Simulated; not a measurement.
AlCu: energy along a strain

AlCu, Pm-3m, a = 2.956 Å. The structure is a Materials Project entry; whether it is the stable form wasn't checked. The program: PBEsol, PAW, 420 eV, Γ-centred 20×20×20 mesh on 2 atoms, Gaussian smearing 0.15 eV; no spin polarisation. Cell vectors (Å): 2.956 0.000 0.000; 0.000 2.956 0.000; 0.000 0.000 2.956. The cell is strained by x per cent times the pattern (0 0 0 0 0 1) in the order xx yy zz yz xz xy (engineering shears), with fractional coordinates held. y is the free energy over the start, V0 = 12.915 Å³/atom. Symmetry makes y even in x.

| x (%) | y (meV/atom) |
| --- | --- |
| -6.00 | ? |
| -3.00 | 1.63 |
| 0.00 | 0.00 |
| 0.75 | 0.10 |
| 1.50 | 0.39 |
| 2.25 | 0.90 |
| 3.75 | 2.61 |
| 4.50 | 3.85 |
| 5.25 | 5.40 |

Fit y = c2 x² + c4 x⁴ to the other rows, get the stiffness along the pattern, and predict the missing energy.

Least squares on the rows shown. y = 0.1742 x² + 0.0007901 x⁴. The clamped-ion stiffness p·C·p = 2 × 1.742 eV × 160.2 / 12.915 Å³ = 43 GPa, which is C66 in these axes (C44 of the cubic crystal). At x = -6.00 the fit asked for gives 7.30 meV/atom. The run gave 7.28 meV/atom, so the fit is 0.02 meV/atom too high, a small miss on the scale of the series.

The CsCl-type cell resists this shear, and the positive quartic term means that it stiffens as the distortion grows. The shear shortens half of the Al–Cu nearest-neighbour contacts along the cube diagonals and lengthens the other half. To first order these changes cancel, leaving a restoring energy that probably comes from short-range repulsion in the compressed contacts together with the response of the metallic electrons. The steepening of that repulsion is a likely source of the quartic term.

Holding the fractional coordinates costs nothing here: both atoms remain on inversion centres in the sheared cell, so no internal force arises and the clamped-ion value of 43 GPa is also the relaxed-ion one. The withheld point lies beyond the largest fitted amplitude, so the close prediction supports the quartic form over a modest extrapolation, not only within the fitted range. A positive C44 shows resistance to this one shear only; mechanical stability of the cubic phase also depends on the tetragonal shear and bulk moduli, and on phonons away from the zone centre.

Run times: 9 of the runs behind this (PBEsol single point; inputs of 2 atoms) took 6.1 to 10 s of wall time each (median 7.8 s), on 1 to 2 threads of AMD EPYC (Zen 3) or AMD EPYC 9R45 (Zen 5). Launch command of the longest: `dft run input.yaml --threads 1 --pin off --max-ram 2560MiB --backend cpu --events-out ev --progress --plain --runs-dir out`. The hosts were shared, and the program was a development build.
